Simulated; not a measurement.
# YAu: a single-point run

The task is a single-point run on YAu. The structure is shown as the input types it.

Computed with an electronic-structure code (DFT, PBE, PAW with the program's default frozen-core files, scalar-relativistic, unless a step's input says otherwise).

## (1) The system as given

The structure is cubic, space group Pm-3m (No. 221). Conventional cell: a = 2.527 Å, b = 2.527 Å, c = 2.527 Å, α = 90.00°, β = 90.00°, γ = 90.00°. Y (site symmetry m-3m) is surrounded by 8 Au at 2.19 Å. Au (site symmetry m-3m) has 8 Y at 2.19 Å as nearest neighbours.

Coordinates:

```xyz
2
Lattice="2.5273 0.0000 0.0000 0.0000 2.5273 0.0000 0.0000 0.0000 2.5273" Properties=species:S:1:pos:R:3 pbc="T T T"
Y     1.2636    1.2636    1.2636
Au    0.0000    0.0000    0.0000
```

## (2) The calculation

File input.yaml:

```yaml
crystal:
  lattice:
    - [2.52728142, 0.0, 0.0]
    - [0.0, 2.52728142, 0.0]
    - [0.0, 0.0, 2.52728142]
  atoms:
    - { symbol: "Y", position: [0.5, 0.5, 0.5] }
    - { symbol: Au, position: [0.0, 0.0, 0.0] }
kpoints:
  mp_grid: { grid: [10, 10, 10] }
scf:
  occupations: { method: fermi_dirac, width: 0.03 }
  max_iter: 100
hamiltonian:
  xc: pbe
  pseudopotentials: { kind: paw }
output:
  forces: true
  stress: true
  eigenvalues: true
  efg: { contact_densities: true }
```

Started as:

```bash
$ dft run input.yaml --threads 1 --pin off --max-ram 2048MiB --backend cpu --events-out ev --progress --plain --runs-dir out
```

Q: Will this input give a usable result? If not, why, and what should change?

The program finished normally, with warnings (gradients without spin orbit). It gives a pressure of 869 GPa, which is large; a structure far from rest gives such values too, whatever the setting.

All distances are much too short, so cores begin to overlap. The shortest distance in the input is 2.19 Å, between atoms 1 (Y) and 2 (Au).

Remedy: use the intended lattice or bond lengths.

Of two timed runs behind this (inputs of 2 atoms), the shorter took 2.3 s of wall time and the longer 2.8 s, on one thread (processor not recorded). The program was a development build.
